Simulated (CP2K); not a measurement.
# CuPd (Skaergaardite) in CP2K: the effect of dispersion

Crystal: CuPd (Skaergaardite).

```
CELL_PARAMETERS angstrom
2.98800 0.00000 0.00000
0.00000 2.98800 0.00000
0.00000 0.00000 2.98800
ATOMIC_POSITIONS crystal
Pd 0.50000 0.50000 0.50000
Cu 0.00000 0.00000 0.00000
```

Alike in all runs:

```yaml
Program: CP2K 2026.2
Task: single point
Functional: revPBE
Potentials_or_basis: POTENTIAL_UZH Pd GTH-PBE-q18, Cu GTH-PBE-q11; TZVP-MOLOPT-PBE-GTH basis
Density_cutoff: 6803 eV
k_mesh: 9 × 9 × 9
Occupations: fermi-dirac, width 0.05 eV
Spin: no spin polarisation
```

```csv
dispersion,pressure (GPa)
none,?
D3,-0.5
D3(BJ),-5.9
D4,-1.0
D3(BJ)+ATM,-4.4
```

Question: What does the run with dispersion none give?

Answer: Pressure 9.1 GPa.

Caveats: the potentials were made for another functional, which shifts forces and pressure; the basis of atomic orbitals isn't converged, which shifts pressures, moduli and gaps; pairwise dispersion overbinds metals, which lowers pressure and volume (some runs).

Run times: 5 timed runs behind this (inputs of 2 atoms) needed 2 to 2.2 min of wall time each (median 2.1 min), on one thread of Arm Neoverse V2. Of these: revPBE+D4 single point, 2 min; revPBE+D3(BJ) single point, 2.1 min. Each time covers all that its run computed. The hosts were shared with other jobs, which can slow a run.
